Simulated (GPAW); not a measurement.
Runs of GPAW 26.7.0 on WS2. The cell holds a slab with vacuum, 3 atoms: a = 3.184 Å, b = 3.184 Å, c = 16.951 Å, α = 90.00°, β = 90.00°, γ = 120.00°. 

| task | level | potentials or basis | cell | k mesh | cutoff (eV) | maxiter | optimizer | fmax | max steps | other keys | mesh quality | gap on the mesh (eV) | largest force (eV/Å) |
| --- | --- | --- | --- | --- | --- | --- | --- | --- | --- | --- | --- | --- | --- |
| relaxation of cell and atoms | PBEsol+D3(BJ) | PAW data sets generated in the run's folder for this functional, pw | relaxed | 7 × 7 × 2 | 600 | 150 | BFGS | 0.05 eV/Å | 100 | - | not flagged | 2.27 | 0.03 |
| relaxation of cell and atoms | r2SCAN | GPAW PAW data sets (gpaw-data 1.2.1), pw | relaxed | 7 × 7 × 2 | 600 | 150 | BFGS | 0.05 eV/Å | 100 | - | not flagged | (b) | 0.03 |
| single point | PBE0-1/3 | GPAW PAW data sets (gpaw-data 1.2.1), pw | as given | 3 × 3 × 1 | 450 | 60 | - | - | - | - | coarse | (a) | - |
| single point | PBE | GPAW PAW data sets (gpaw-data 1.2.1), pw | as given | 7 × 7 × 2 | 600 | 75 | - | - | - | several, not listed | not flagged | 2.11 | 0.28 |

Alike in all rows: no spin polarisation; smearing fermi-dirac 0.05 eV.

**Question.** Estimate the missing entries.

**Answer.** (a) 3.55; (b) 2.25.

Caveats: some runs use coarse meshes; spin-orbit coupling is left out, which moves the levels of the heavy elements; the real-space grid changes only in steps as the cell moves (some runs); the PAW data sets were made with another functional, which shifts forces and pressure a little (some runs); the relaxation stopped at its first step, so nothing moved (some runs).

A k mesh can miss the band edges, and the runs leave out spin-orbit coupling on W.

Wall time of the runs with 3 atoms in the input: PBE single point, 42 s; PBEsol+D3(BJ) cell relaxation, 2.9 min; r2SCAN cell relaxation, 3.2 min; PBE0-1/3 single point, 11 min. They ran on one thread of Arm Neoverse V1. The times give a sense of scale, and aren't a controlled comparison. The hosts were shared with other jobs, which can slow a run.
